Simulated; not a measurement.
ZrPbO3 under changes of volume

One of the cells (14.912 Å³/atom); the others are scaled copies at fixed shape and fractional positions:

```
Pb Zr O
1.0
     4.20893    0.00000    0.00000
     0.00000    4.20893    0.00000
     0.00000    0.00000    4.20893
Pb Zr O
1 1 3
Direct
  0.50000 0.50000 0.50000
  0.00000 0.00000 0.00000
  0.00000 0.50000 0.00000
  0.00000 0.00000 0.50000
  0.50000 0.00000 0.00000
```

The cell is a database's computed one.

```yaml
Program: an electronic-structure code
Functional: PBE
Potentials_or_basis: all-electron LAPW, scalar-relativistic
Cutoff: 343 eV (chosen from the basis error)
Basis_error_allowed: 0.001 eV/atom
k_mesh: 6 × 6 × 6
Occupations: fermi-dirac, width 0.05 eV
Spin: no spin polarisation
```

```tsv
volume (Å³/atom)	energy over the lowest point (meV/atom)	pressure (GPa)	gap on the mesh (eV)
14.018	15.26	7.8	2.46
14.316	4.27	4.0	2.41
14.614	0.00	0.6	2.34
14.912	1.76	-2.4	2.28
15.211	8.92	-5.2	2.23
15.509	20.91	-7.7	2.17
15.807	?	?	?
```

Task: What does the run at 15.807 Å³/atom give?

Result: Energy over the lowest point 37.24 meV/atom; pressure -9.9 GPa; gap on the mesh 2.12 eV.

Worked out: A Birch-Murnaghan fit of order 3 (a polynomial in V^(-2/3)) to the other rows has its minimum at 14.67 Å³/atom with B0 = V·E''(V) = 156 GPa and B' = 4.4. It gives 37.22 meV/atom at 15.807 Å³/atom, against the run's 37.24, and -dE/dV = -9.8 GPa, against -9.9. A straight line through the other rows of the gap, of slope -2.9 eV per unit of ln V, extrapolates to 2.12 eV, against the run's 2.12.

Energies are extrapolated to zero smearing.

Caveats: spin-orbit coupling is left out, which as a rule narrows the gap of such compounds by several tenths of an eV.

A mesh can miss the band edges.

Timing: 7 timed runs behind this (PBE single point; inputs of 5 atoms) needed 8.5 to 9.1 s of wall time each (median 8.9 s), on 4 threads of Arm Neoverse V2. Launch command: `dft run input.yaml --threads 4 --pin off --max-ram 12288MiB --backend cpu --events-out ev --progress --plain --runs-dir out`. The hosts were shared, so the times are rough. The program was a development build.
